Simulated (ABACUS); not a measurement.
## InAs: equation of state with HCTH407

The system is InAs.

```xyz
2
Lattice="0.0000 3.0180 3.0180 3.0180 0.0000 3.0180 3.0180 3.0180 0.0000" Properties=species:S:1:pos:R:3 pbc="T T T"
In    0.0000    0.0000    0.0000
As    4.5270    4.5270    4.5270
```

```json
{
  "Program": "ABACUS 3.10.1",
  "Task": "equation of state",
  "Functional": "HCTH407",
  "Potentials or basis": "GBRV ultrasoft 1.5 PBE",
  "Cutoff": "544 eV",
  "Density cutoff": "4354 eV",
  "Basis": "plane waves",
  "k mesh": "6 × 6 × 6",
  "Occupations": "fermi-dirac, width 0.05 eV",
  "Spin": "no spin polarisation",
  "Radial cutoff of the potentials (pseudo_rcut)": "10 bohr",
  "SCF threshold on the density": "1e-08",
  "Max SCF steps": "100",
  "Eigensolver": "dav",
  "Mixing": "broyden",
  "Mixing share": "0.7",
  "Symmetry key": "1",
  "Bands": "13"
}
```

| Property | Result |
| --- | --- |
| Equilibrium volume | 30.84 Å³/atom (rough: see the caveat) |
| Bulk modulus | 38 GPa (rough) |

Energy against volume, from the lowest point:
| volume (Å³/atom) | energy (meV/atom) |
| --- | --- |
| 25.840 | 124.96 |
| 26.939 | 64.40 |
| 28.039 | 24.08 |
| 29.138 | 0.00 |

All runs of the series together: 62 s on 4 threads of Intel(R) Xeon(R) 6975P-C (Granite Rapids), with other jobs on the host.

Caveat: the minimum lies near or beyond the end of the volumes run; the potentials were made for another functional, which shifts forces and pressure.
